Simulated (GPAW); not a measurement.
MnPd in GPAW: convergence with density grid spacing (A)

Input of the first run (density grid spacing (A) 0.24); the others differ in this setting and in those tied to it:

The input run.py:

```python
from ase.dft.bandgap import bandgap
from ase.io import read, write
from ase.units import GPa
from gpaw import GPAW, PW

atoms = read('POSCAR')
atoms.set_initial_magnetic_moments([0.0, 4.0])

calc = GPAW(mode=PW(600),
            h=0.24,
            xc='PBE',
            kpts={'size': (7, 7, 7), 'gamma': True},
            occupations={'name': 'fermi-dirac', 'width': 0.05},
            nbands=29,
            convergence={'density': 1e-05, 'energy': 1e-05},
            maxiter=100,
            txt='gpaw.txt')
atoms.calc = calc
energy = atoms.get_potential_energy()
forces = atoms.get_forces()
stress = atoms.get_stress()
calc.write('gs.gpw')
write('result.traj', atoms)
print(f'Energy: {energy:.6f} eV')
print('Forces (eV/A):')
print(forces.round(4))
print('Stress (GPa):', (stress / GPa).round(3))
print('Moments:', calc.get_magnetic_moments().round(3))
print('Fermi level:', round(calc.get_fermi_level(), 4), 'eV')
print(f'Gap: {bandgap(calc)[0]:.4f} eV, direct: {bandgap(calc, direct=True)[0]:.4f} eV')
```

Contents of POSCAR:

```
MnPd
1.0
    3.1101250800      0.0000000000      0.0000000000
    0.0000000000      3.1101250800      0.0000000000
    0.0000000000      0.0000000000      3.1101250800
Pd Mn
1 1
Direct
    0.5000000000      0.5000000000      0.5000000000
    0.0000000000      0.0000000000      0.0000000000
```

Potentials or basis: GPAW PAW data sets (gpaw-data 1.2.1), pw.

The run is started by

```sh
$ OMP_NUM_THREADS=1 python run.py
```

The cell comes from a database or a generator and needn't be the stable form of this composition.

Hardware: 1 thread of Arm Neoverse V1, on a shared host.

```csv
density grid spacing (A),"energy less the tightest run, at zero smearing (meV/atom)",SCF cycles,CPU time (s),peak memory (GiB)
0.24,0.24,14,22,0.15
0.2,0.14,14,23,0.16
0.17,0.05,14,30,0.17
0.15,0.04,14,45,0.17
0.13,0.02,14,53,0.19
0.11,0.01,14,94,0.24
0.09,0.00,14,150,0.3
```

Against the tightest run, the energy stays within 1 meV/atom from 0.24 on. The tightest run that finished is the yardstick and may itself not be fully converged.
